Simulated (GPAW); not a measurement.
## TlBr in GPAW: convergence with density grid spacing (A)

Input of the first run (density grid spacing (A) 0.24); the others differ in this setting and in those tied to it:

Contents of run.py:

```python
from ase.dft.bandgap import bandgap
from ase.io import read, write
from ase.units import GPa
from gpaw import GPAW, PW

atoms = read('POSCAR')

calc = GPAW(mode=PW(600),
            h=0.24,
            xc='PBE',
            kpts={'size': (7, 7, 7), 'gamma': True},
            occupations={'name': 'fermi-dirac', 'width': 0.05},
            nbands=19,
            convergence={'density': 1e-05, 'energy': 1e-05},
            maxiter=100,
            txt='gpaw.txt')
atoms.calc = calc
energy = atoms.get_potential_energy()
forces = atoms.get_forces()
stress = atoms.get_stress()
calc.write('gs.gpw')
write('result.traj', atoms)
print(f'Energy: {energy:.6f} eV')
print('Forces (eV/A):')
print(forces.round(4))
print('Stress (GPa):', (stress / GPa).round(3))
print('Fermi level:', round(calc.get_fermi_level(), 4), 'eV')
print(f'Gap: {bandgap(calc)[0]:.4f} eV, direct: {bandgap(calc, direct=True)[0]:.4f} eV')
```

The input POSCAR:

```
TlBr
1.0
    3.9800000000      0.0000000000      0.0000000000
    0.0000000000      3.9800000000      0.0000000000
    0.0000000000      0.0000000000      3.9800000000
Tl Br
1 1
Direct
    0.0000000000      0.0000000000      0.0000000000
    0.5000000000      0.5000000000      0.5000000000
```

Potentials or basis: GPAW PAW data sets (gpaw-data 1.2.1), pw.

Command:

```console
$ OMP_NUM_THREADS=1 python run.py
```

Hardware: 1 thread of Intel(R) Xeon(R) 6975P-C (Granite Rapids), with other jobs on the host.

```tsv
density grid spacing (A)	energy less the tightest run, at zero smearing (meV/atom)	SCF cycles	CPU time (s)	peak memory (GiB)
0.24	-0.46	9	6.1	0.15
0.2	-0.43	9	5.7	0.16
0.17	-0.18	9	7.4	0.16
0.15	-0.11	9	10	0.17
0.13	-0.05	9	8.9	0.19
0.11	-0.01	9	18	0.23
0.09	0.00	9	31	0.26
```

Against the tightest run, the energy stays within 1 meV/atom from 0.24 on. The tightest run that finished is the yardstick and may itself not be fully converged.

Caveat, for the tightest run too: spin-orbit coupling is left out, which as a rule narrows the gap of such compounds by several tenths of an eV; an odd mesh through Γ misses points on the zone boundary, where band edges often lie.
